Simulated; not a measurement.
A crystal relaxed with r2SCAN in a PAW code has space group P-3m1 (No. 164) and a = 3.707 Å, c = 8.181 Å.

```tsv
atom	site	x	y	z
Xx	2d	0.3333	0.6667	0.6774
C	1a	0.0000	0.0000	0.0000
N	2c	0.0000	0.0000	0.1500
O	2d	0.3333	0.6667	0.3967
```

With r2SCAN the valence top lies at k = (-0.062, 0, 0.089) and the conduction bottom at Γ, 4.37 eV higher; the smallest vertical gap, at Γ, is 4.38 eV. Least and direct gap differ so little that the kind isn't settled. HSE06 gives an indirect gap of 5.207 eV, from k = (-0.062, 0, 0.089) to Γ; the least direct gap is 5.212 eV at Γ. Least and direct gap differ so little that the kind isn't settled. With PBE0 the valence top lies at k = (-0.062, 0, 0.089) and the conduction bottom at Γ, 5.94 eV higher; the smallest vertical gap, at Γ, is 5.95 eV. Least and direct gap differ so little that the kind isn't settled. Meshes: r2SCAN 12×12×4, HSE06 6×6×2, PBE0 6×6×2. r2SCAN's ε∞ is 3.4 along x and y, 4.5 along z.

Q: Which element is Xx?
A. Lu
B. La
C. Y
D. Sc

A: C. Xx is Y: a 7-atom cell of Y2CN2O2 (P-3m1) from a materials database. Y has 4 O at 2.22–2.30 Å and 3 N at 2.56 Å; C has 2 N at 1.23 Å; N has 1 C at 1.23 Å and 3 Y at 2.56 Å; O has 4 Y at 2.22–2.30 Å.

Calculated for a static, non-magnetic cell.

Spin-orbit coupling is left out.

Where an edge lies off the special points, it is a point of the mesh or the k point where a search put PBE's edge or least direct gap, reused for the other functionals, whose own edges may lie a little apart.

Coordinates of k points refer to the reciprocal vectors of the primitive cell of the runs.

The meshes of the hybrids are coarse, so their gaps aren't converged to the digits shown.

Timing: 7 timed runs behind this (inputs of 7 atoms) needed 5.3 to 72 s of wall time each (median 45 s), on 4 threads of Arm Neoverse V1. Of these: PBE band structure, 5.3 s; r2SCAN single point, 8.6 s; PBE relaxation, 27 s; r2SCAN relaxation, 45 s; PBE0 single point, 71 s; HSE06 single point, 72 s. Launch command: `dft run input.yaml --threads 4 --pin off --max-ram 5529MiB --backend cpu --events-out ev --progress --plain --runs-dir out`. This isn't a like-for-like benchmark. The hosts were shared with other jobs. The program was a development build.
